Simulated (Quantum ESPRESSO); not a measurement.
TaS2, 6 atoms in the cell. The structure is hexagonal, space group P6_3/mmc (No. 194). The conventional cell has a = 3.314 Å, b = 3.314 Å, c = 12.097 Å, α = 90.00°, β = 90.00°, γ = 120.00°. Around Ta (site symmetry -6m2) lie 6 S at 2.47 Å. S (site symmetry 3m) has 3 Ta at 2.47 Å as nearest neighbours. 

| Item | Value |
| --- | --- |
| Program | Quantum ESPRESSO 7.5 |
| Task | single point |
| Functional | LDA |
| Potentials or basis | PseudoDojo 0.4.1 SR LDA standard |
| Cutoff | 789 eV |
| Density cutoff | 3157 eV |
| k mesh | 7 × 7 × 2 |
| Occupations | gaussian, width 0.05 eV |
| Spin | collinear spin, antiferromagnetic start |
| Starting moments | [1.0, -1.0, 0.0, 0.0, 0.0, 0.0] μB |
| Hubbard terms | Ta d U = 8 eV |
| Hubbard projectors | atomic |
| Double | 1 |
| Start of the occupations | atomic |
| Moments locked | none |
| Magnetic state asked for | afm |
| Form of the LDA correlation | PW92 |
| Formal shell electrons | 1 d1, 2 d1 |
| SCF threshold | 2.4e-07 Ry |
| Most SCF iterations | 100 |
| Mixing ndim | 20 |
| Mixing beta | 0.7 |

Potentials or basis: PseudoDojo 0.4.1 SR LDA standard.

Command:

```sh
$ OMP_NUM_THREADS=1 mpirun -n 2 pw.x -nk 2 -in pw.in > pw.out
```

Hardware: 2 MPI ranks on Arm Neoverse V1, on a shared host.

Estimate the wall time of this run.

Wall time 77 s on 2 MPI ranks on Arm Neoverse V1, on a shared host, peak memory 0.46 GiB a rank. Counts: scf iterations 12, k pools 2, bands 37, k points 16, g dense 46335.
